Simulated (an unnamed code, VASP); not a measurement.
# Ga15P17 (P_Ga): VASP beside the unnamed code, part 2 of 2

Wanted: the spread between two codes on one cell, functional and k mesh. The cell is taken from a series of runs on this material, whose earlier steps may have relaxed, scaled, displaced or heated it; both programs get it as it stands.

VASP 6.6.1 and the unnamed code.

So far: The structure; the unnamed code: single point, HSE06.

In doubt: a hybrid run on one k-point (step 2), which bears on gaps, levels and energies.

## Step 3: VASP: single point, HSE06

Level of this step: HSE06; plane waves and PAW (Ga_d, P) (VASP).

The same cell, functional and mesh now go to VASP, with its own data sets.

Lines of VASP's logs that name or quote its potential files are left out.

The run reads the wave functions of an earlier VASP run, which isn't shown here.

File INCAR:

```
SYSTEM = Ga15P17
PREC = Accurate
ENCUT = 400
EDIFF = 1E-06
NELM = 100
ISMEAR = 0
SIGMA = 0.01
LREAL = Auto
ALGO = Normal
LHFCALC = .TRUE.
AEXX = 0.25
GGA = PE
HFSCREEN = 0.208
LASPH = .TRUE.
NELECT = 278
NBANDS = 161
PRECFOCK = Fast
LORBIT = 11
LWAVE = .FALSE.
LCHARG = .FALSE.
ISIF = 2
```

File POSCAR:

```
Ga15P17
1.0
   -5.4388862106      5.4388862106     -5.4388862106
    5.4388862106      5.4388862106      5.4388862106
    5.4388862106     -5.4388862106     -5.4388862106
Ga P
15 17
Direct
    0.9958951294      0.0004274386      0.9957652218
    0.9959319462      0.2447062464      0.7515462586
    0.0068920419      0.4999172710      0.5062529457
    0.0069170204      0.7551597576      0.2510084197
    0.2511541674      0.9999369732      0.7510147318
    0.2511615190      0.2556899697      0.5062112697
    0.2511698884      0.7551423764      0.0067597495
    0.4953719132      0.9993753164      0.4952477236
    0.5063652488      0.2556917826      0.2509953469
    0.5063735369      0.4999130017      0.0067713513
    0.4953863659      0.7441689196      0.7504627547
    0.7511420063      0.9999429205      0.2510257199
    0.7517252822      0.2447089514      0.9957903262
    0.7511407692      0.4999313810      0.7510195249
    0.7506382053      0.7441636145      0.4952379957
    0.2511578650      0.4999470670      0.2510280438
    0.9976723874      0.9966335565      0.7477180827
    0.0013486255      0.2501119226      0.5044925603
    0.0136689193      0.4999357228      0.2510338445
    0.0013444215      0.7533869540      0.0011842024
    0.2511459013      0.0032278052      0.5008309620
    0.2511432368      0.2624385431      0.2509866995
    0.2511602857      0.4999240276      0.0135217278
    0.2511457545      0.7497447910      0.7542921306
    0.5009561061      0.0032283996      0.2510172797
    0.5046555568      0.2501066547      0.0011899933
    0.5009598414      0.4999292559      0.7543070164
    0.4886687440      0.7374290526      0.4885110186
    0.7478507802      0.9966292863      0.9975403549
    0.7478561208      0.2464480704      0.7477052481
    0.7544286660      0.4999194463      0.5008287059
    0.7544409065      0.7497458957      0.2509946105
```

File KPOINTS:

```
Automatic mesh
0
Gamma
1 1 1
0 0 0
```

Potentials, in the order of the species: Ga_d and P (PBE family, release 64).

Started as:

```sh
export OMP_NUM_THREADS=3
mpirun -np 1 vasp_gam
```

Numbers of over 12 decimals in the logs are rounded to 6 here.

Log:

```text
[banner, memory and clock lines left out]
running    1 mpi-ranks, on    1 nodes
[...]
Offloading initialized ...    1 GPUs detected
[...]
LDA part: xc-table for (Slater+PW92), standard interpolation
 found WAVECAR, reading the header
 POSCAR, INCAR and KPOINTS ok, starting setup
[...]
reading WAVECAR
 the WAVECAR file was read successfully
 initial charge from wavefunction
 entering main loop
       N       E                     dE             d eps       ncg     rms          rms(c)
DAV:   1    -0.181701424914E+03   -0.18170E+03   -0.95944E+00   420   0.242E+01    0.313E+00
DAV:   2    -0.181742112475E+03   -0.40688E-01   -0.22724E+00   380   0.715E+00    0.381E+00
DAV:   3    -0.181763062320E+03   -0.20950E-01   -0.46459E-01   436   0.247E+00    0.389E+00
DAV:   4    -0.181763022032E+03    0.40289E-04   -0.32236E-02   404   0.728E-01    0.230E+00
[...]
DAV:  11    -0.181759855977E+03    0.45091E-05   -0.83247E-06   316   0.260E-02    0.423E-02
DAV:  12    -0.181759854173E+03    0.18036E-05   -0.44252E-06   252   0.180E-02    0.234E-02
DAV:  13    -0.181759853385E+03    0.78784E-06   -0.21201E-06   196   0.142E-02
   1 F= -.18175985E+03 E0= -.18175985E+03  d E =-.392977E-28
```

From OUTCAR (step 3):

```text
  Total      -17.5290437    -17.5262412    -17.5269828     -0.0437048      0.0605116      0.0433703
  in kB      -43.6394125    -43.6324357    -43.6342819     -0.1088052      0.1506467      0.1079724
  external PRESSURE =     -43.6353767 kB  Pullay stress =       0.0000000 kB

 POSITION                                       TOTAL-FORCE (eV/Angst)
 -----------------------------------------------------------------------------------
      0.00162      0.00303    -10.83009        -0.041892     -0.041591      0.026536
      0.00174      2.66012     -8.17341        -0.041889     -0.029379      0.043045
      5.43496      0.00303     -0.07194         0.041668     -0.041374     -0.029320
      5.43481      2.77964      2.70440         0.041592      0.028234      0.043138
      8.15723      2.71986     -0.01214         0.000568     -0.000326      0.000445
      2.77786      0.00348     -2.72860         0.029475     -0.042266     -0.041217
      2.77781      5.43645      2.70428         0.029370      0.041560      0.043304
      5.43481      5.43616      0.04762         0.043010      0.043390      0.027423
      0.00175      2.77961     -2.72852        -0.042438      0.028878     -0.041438
      0.00169      5.43625     -0.07197        -0.042314      0.042595     -0.029538
      5.43478      2.66012     -2.72858         0.042374     -0.029367     -0.041690
      2.71850      8.15865     -0.01210        -0.000218     -0.000160      0.000494
      2.65839      0.00350     -8.17359        -0.028579     -0.042099      0.043648
      2.71841      2.71973     -5.45101        -0.000192     -0.000302      0.000487
[...]
-----------------------------------------------------------------------------------
    total drift:                                0.001321      0.000332     -0.003796

  FREE ENERGIE OF THE ION-ELECTRON SYSTEM (eV)
  ---------------------------------------------------
  free  energy   TOTEN  =      -181.7598533851 eV

  energy  without entropy=     -181.7598533851  energy(sigma->0) =     -181.75985339

[... 3 further parts left out ...]
[key lines of the parts left out:]
E-fermi :   4.2992
```

The cell is charged against a uniform background. The k-mesh is coarse for exact exchange; levels may shift by about 0.1 eV on a finer one. The PAW data sets were made with PBE, which is usual practice but a small mismatch for other functionals.

## Step 4: Differences

Known differences besides the potentials themselves: exact exchange at q = 0 is treated differently, which shows on coarse meshes; VASP keeps PBE cores, the unnamed code makes them for the functional; fixed occupations in the unnamed code, narrow Gaussian smearing in VASP; the cutoff is 420 eV in the unnamed code and 400 eV in VASP (PREC = Accurate, projectors in real space); VASP takes a coarser grid for exact exchange (PRECFOCK = Fast). Total energies have different zeros and are not compared.

The two programs side by side:

```csv
quantity,unnamed code,VASP,difference
gap on the k mesh (eV),1.871,1.911,-0.040
```

Forces on 7 of the 32 atoms, those with the largest forces and the largest differences (eV/Å; atoms numbered as in POSCAR):

```csv
atom,"unnamed code x, y, z","VASP x, y, z"
P18,"-0.002, -0.069, 0.002","-0.002, -0.064, 0.001"
P19,"-0.169, 0.170, -0.169","-0.191, 0.192, -0.190"
P22,"0.169, 0.169, 0.170","0.191, 0.190, 0.190"
P23,"0.170, -0.170, -0.170","0.192, -0.192, -0.191"
P28,"-0.170, -0.170, 0.170","-0.191, -0.191, 0.191"
P29,"0.001, -0.069, -0.001","0.002, -0.063, -0.002"
P32,"0.002, 0.069, 0.001","0.002, 0.064, 0.001"
```

The forces differ by 8.9 meV/Å r.m.s., which is 11.9 % of the r.m.s. force of 0.075 eV/Å (both taken over all components). A gap on the mesh is an upper bound, since the band edges may lie between its points. The cell carries a charge of +2 e against a uniform background, so its pressure also hangs on how the neutralising background is counted, and in a defect's cell a gap may be the spacing between its levels.

## Step 5: What came out

* r.m.s. force difference (single point, HSE06): 8.9 meV/Å
* difference in gap on the k mesh (single point, HSE06): -0.040 eV

What this shows: The r.m.s. force difference is 8.9 meV/Å (single point, HSE06), within the 12 meV/Å picked in this series as the mark of a large difference. How closely two codes agree says nothing of how well the functional describes the real material.

[Lines on the potential files, build, host, timing and source positions are cut from VASP's logs without a mark.]

[Logs are printed without paths, hosts, clocks, repeated set-up lines and the standing remarks that a program may print on its own settings, such as how far it seeks lower states.]

[Hosts, paths, dates, database ids (printed as entryN), source tags and the programs' standing remarks are cut or masked in the printed files.]

[VASP runs that did not converge can be left out without a line of their own.]
